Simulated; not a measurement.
# Notes on ThSi2Pt2

```
Si Pt Th
1.0
     0.00000    4.22075    0.00000
     4.22075    0.00000    0.00000
     2.11038    2.11038   -4.85271
Si Pt Th
2 2 1
Cartesian
  2.1104 2.1104 -1.2132
  4.2208 4.2208 -3.6395
  2.1104 4.2208 -2.4264
  4.2208 2.1104 -2.4264
  0.0000 0.0000 0.0000
```

The numbers come from plane-wave PAW DFT: PBE, no spin polarisation, 420 eV, 9×9×9 Γ-centred k points, fermi-dirac occupations (width 0.1 eV). Nothing was relaxed.

Problem. Is there a gap?

Solution. It is a metal, with about 2.5 states/eV a cell as the mean within 0.25 eV of the Fermi level, mostly Pt d (31 %), Th d (23 %) and Si p (22 %).

Problem. Which atom feels the largest force, and which way?

Solution. The largest is on Si1 (and as large on other atoms): 1.13 eV/Å, components (0.00, 0.00, 1.13). It makes 0° with the line to a nearest neighbour, Si2 at 2.43 Å, pointing towards it.

Problem. Is the cell too large or too small?

Solution. The pressure is 10.9 GPa (compression positive), so with the atoms held at these fractions the cell would first expand; the forces are large, so a full relaxation may end otherwise.

Problem. Give the Bader charges.

Solution. Bader charges in e: Th +1.81, Si +0.46, Pt -1.37. In the mean Th gives up most and Pt takes most.

Problem. What is the formation energy?

Solution. -0.98 eV an atom against the elements' usual phases (free molecules for gases, crystals otherwise, with no correction for O₂ or N₂), so it is bound against them; other compounds may still compete. Relaxing would lower it.

Origin: a database entry at a rescaled volume. Caveats: atoms or cell far from equilibrium.

Time and hardware: the run behind this (5 atoms in its input) needed 1.9 min of wall time on one thread (processor not recorded). The program was a development build.
